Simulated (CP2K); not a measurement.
The system is ZrO2.

```xyz
6
Lattice="3.5961 0.0000 0.0000 0.0000 3.5961 0.0000 0.0000 0.0000 5.1770" Properties=species:S:1:pos:R:3 pbc="T T T"
Zr    3.5577    3.5870    0.0307
Zr    1.7596    1.7890    2.6192
O     3.5577    1.7890    1.0816
O     3.5577    1.7890    3.6701
O     1.9901    0.0453    1.3840
O     1.7596    3.5870    4.1568
```

The cell isn't the ideal one: atom 5 moved 0.30 Å.

Base run:

- Program: CP2K 2026.2
- Functional: PBE
- Potentials or basis: POTENTIAL_UZH Zr GTH-PBE-q12, O GTH-PBE-q6; DZVP-MOLOPT-PBE-GTH basis
- Density cutoff: 11565 eV
- k mesh: 7 × 7 × 5
- Occupations: fermi-dirac, width 0.05 eV
- Spin: no spin polarisation

Its results: band gap on the k mesh 3.85 eV, indirect (least direct gap 3.99 eV); pressure 8.9 GPa; largest force 3.972 eV/Å.

Question: The run is repeated on the same cell with these changes: functional from PBE to vdW-DF2. What comes out?

Answer: Band gap on the k mesh 3.84 eV, indirect (least direct gap 3.98 eV); pressure 19.8 GPa; largest force 4.229 eV/Å.

Caveats: an odd mesh through Γ misses points on the zone boundary, where band edges often lie; the basis of atomic orbitals isn't converged, which shifts pressures, moduli and gaps; forces of over 1 eV/Å show positions far from the minimum, so gaps and moduli don't describe the material at rest (some runs); the potentials were made for another functional, which shifts forces and pressure (some runs).

Two timed runs behind this (inputs of 6 atoms) needed 2.1 min of wall time each, on one thread of Arm Neoverse V1. Launch command: `OMP_NUM_THREADS=1 cp2k.psmp -i zro2_charges.inp -o zro2_charges.out`. The hosts were shared, so the times are rough.
